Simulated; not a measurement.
NiH:

```
Ni H
1.0
     0.00000    1.83867    1.83867
     1.83867    0.00000    1.83867
     1.83867    1.83867    0.00000
Ni H
1 1
Cartesian
  0.0000 0.0000 0.0000
  1.8387 1.8387 1.8387
```

The cell comes from a database or a generator and needn't be the stable form of this composition.

Base run:

```yaml
Program: an electronic-structure code
Functional: PBEsol
Potentials_or_basis: all-electron LAPW, scalar-relativistic
Cutoff: 323 eV (chosen from the basis error)
Basis_error_allowed: 0.001 eV/atom
k_mesh: 12 × 12 × 12
Occupations: gaussian, width 0.01 eV
Spin: collinear spin, ferromagnetic start
Starting_moments: "[1.0, 0.0] μB"
```

Its results: pressure -1.3 GPa; net moment 0.02 μB per cell.

Problem. The run is repeated on the same cell with these changes: functional from PBEsol to PBE; occupations from gaussian, width 0.01 eV to gaussian, width 0.1 eV. What comes out?

Solution. Pressure 7.9 GPa; net moment 0.00 μB per cell.

Caveats: the starting moments weren't kept.

Wall-clock times with 2 atoms in the input: PBE single point, 9.9 s; PBEsol band structure, 12 s. They ran on 2 threads of Arm Neoverse V1. Each time covers all that its run computed. The hosts were shared, so the times are rough. The program was a development build.
